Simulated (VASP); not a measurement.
Write the native input for VASP 6.6.1 that does the following.

* Task: single point
* Functional: PBE
* Dispersion: D3(BJ)
* Potentials or basis: VASP PAW PBE potentials, release 64 (Hg, I)
* Cutoff: 520 eV
* k mesh: 4 × 4 × 2
* Occupations: gaussian, width 0.1 eV
* Spin: no spin polarisation
* Dipole correction: no
* Further INCAR settings: ALGO = Fast; EDIFF = 1e-06; NBANDS = 35

The structure of HgI2 lies in POSCAR:

```
HgI2
1.0
    2.3668000000     -3.7041500000      0.0000000000
    2.3668000000      3.7041500000      0.0000000000
    0.0000000000      0.0000000000     13.9430000000
Hg I
2 4
Direct
    0.3414000000      0.6586000000      0.9961000000
    0.6586000000      0.3414000000      0.4961000000
    0.0894000000      0.9106000000      0.8632000000
    0.9106000000      0.0894000000      0.3632000000
    0.5931000000      0.4069000000      0.1289000000
    0.4069000000      0.5931000000      0.6289000000
```

These files were run (other wordings do the same):

INCAR

```
SYSTEM = HgI2
PREC = Accurate
ENCUT = 520
EDIFF = 1E-6
ISMEAR = 0
SIGMA = 0.1
LREAL = .FALSE.
LASPH = .TRUE.
NELM = 100
ALGO = Fast
ISIF = 2
LWAVE = .FALSE.
LCHARG = .FALSE.
GGA = PE
IVDW = 12
NBANDS = 35
```

KPOINTS

```
Automatic mesh
0
G
  4 4 2
  0 0 0
```

Potentials or basis: VASP PAW PBE potentials, release 64 (Hg, I).

Command:

```bash
$ cat potpaw_PBE.64/Hg/POTCAR potpaw_PBE.64/I/POTCAR > POTCAR
$ mpirun -np 1 vasp_std > vasp.out
```

It gave:

```
Pressure                   : 0.6 GPa
Largest force              : 0.369 eV/Å
Band gap on the k mesh     : 2.02 eV, indirect (least direct gap 2.25 eV)
Dispersion energy per atom : -0.294 eV
```

Caveat: spin-orbit coupling is left out, which moves the levels of the heavy elements.

Wall time 2.9 min on 1 thread of Intel(R) Xeon(R) Platinum 8259CL CPU @ 2.50GHz (Skylake/Cascade Lake) (shared host), peak memory 0.42 GiB.
